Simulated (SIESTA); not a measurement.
## DyN under changes of volume

One of the cells (15.046 Å³/atom); the others are scaled copies at fixed shape and fractional positions:

```
CELL_PARAMETERS angstrom
0.00000 2.46874 2.46874
2.46874 0.00000 2.46874
2.46874 2.46874 0.00000
ATOMIC_POSITIONS crystal
Dy 0.00000 0.00000 0.00000
N 0.50000 0.50000 0.50000
```

```yaml
Program: SIESTA 5.4.2
Functional: PBEsol
Potentials_or_basis: PseudoDojo 0.4 standard with PseudoDojo 3+ lanthanides (4f in the core) (PBE and PBEsol files)
Basis: DZP (energy shift 0.003 Ry; two zetas on semicore shells)
Grid_cutoff: 800 Ry
Energy_shift: 0.003 Ry
k_mesh: 9 × 9 × 9
Occupations: fermi-dirac, width 0.05 eV
Spin: collinear spin, ferromagnetic start
Starting_moments: "[5.0, 0.0] μB"
```

| volume (Å³/atom) | energy over the lowest point (meV/atom) | pressure (GPa) |
| --- | --- | --- |
| 13.866 | ? | ? |
| 14.161 | 0.98 | 2.4 |
| 14.456 | 0.00 | -1.2 |
| 15.046 | 16.05 | -7.2 |
| 15.341 | 31.64 | -9.8 |
| 15.636 | 51.84 | -12.1 |

Question: What does the run at 13.866 Å³/atom give?

Answer: Energy over the lowest point 8.85 meV/atom; pressure 6.2 GPa.

Worked out: A Birch-Murnaghan fit of order 3 (a polynomial in V^(-2/3)) to the other rows has its minimum at 14.35 Å³/atom with B0 = V·E''(V) = 169 GPa and B' = 4.4. It gives 8.81 meV/atom at 13.866 Å³/atom, against the run's 8.85, and -dE/dV = 6.3 GPa, against 6.2.

Energies are extrapolated to zero smearing.

Caveats: the magnetic or orbital state may not be the lowest; the potentials were made for another functional, which shifts forces and pressure; short orbitals over semicore shells can move pressures by several GPa; the basis of atomic orbitals isn't converged, which shifts pressures, moduli and gaps.

Cost: 6 timed runs behind this (PBEsol single point; inputs of 2 atoms) needed 1.7 to 2.5 min of wall time each (median 2.1 min), on one thread of Arm Neoverse V2. Launch command: `siesta DyN.fdf > DyN.out 2>&1`. The hosts were shared with other jobs.
